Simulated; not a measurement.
# CuNi (R-3m) under several functionals

Plane-wave DFT with scalar-relativistic PAW potentials. The same structure was relaxed (cell and atoms, symmetry kept) in separate runs at each level. Whether it is the stable form of this composition wasn't checked. Spin is collinear, but was left out for LDA, PBEsol, PBE+D3(BJ), PBE (a zero moment there is imposed), so the levels don't share one magnetic state.

```tsv
level	cutoff (eV)	k mesh	V (Å³/atom)	a (Å)	c (Å)	largest moment (μB)
LDA	420	21×21×21	10.375	2.442	12.051	no spin
PBEsol	420	21×21×21	10.752	2.472	12.196	no spin
r2SCAN	500	21×21×21	10.879	2.481	12.241	0.46
PBE	420	21×21×21	11.313	2.513	12.409	no spin
```

Where does PBE+D3(BJ) (420 eV, k mesh 21×21×21) fall?

V (Å³/atom) 10.829, a (Å) 2.478, c (Å) 12.223, largest moment (μB) no spin. Its volume is between those of PBEsol and r2SCAN. The usual order of volumes, LDA < PBEsol < PBE, holds here (10.375, 10.752, 11.313 Å³/atom). As a rule LDA overbinds; PBEsol, built on the gradient expansion of slowly varying densities, lies between LDA and PBE; PBE's stronger gradient term for exchange weakens bonds. Adding D3 to PBE changes the volume by -4.3 %; the term is attractive, so it pulls cells in. In metals the pairwise form ignores screening by the conduction electrons and often pulls in too far. r2SCAN lies 3.8 % under PBE in volume.

The state reached may not be the lowest one. Spin polarisation was left out for CuNi (a zero moment there is imposed), and a magnetic state may lie lower.

Wall times with 2 atoms in the input: PBEsol cell relaxation, 2.3 min; PBE cell relaxation, 2.4 min; LDA cell relaxation, 2.5 min; PBE+D3(BJ) cell relaxation, 2.9 min; r2SCAN cell relaxation, 16 min. They ran on one thread of Arm Neoverse V1 (where recorded). Each time covers all that its run computed. Some hosts were shared, so the times are rough. The program was a development build.
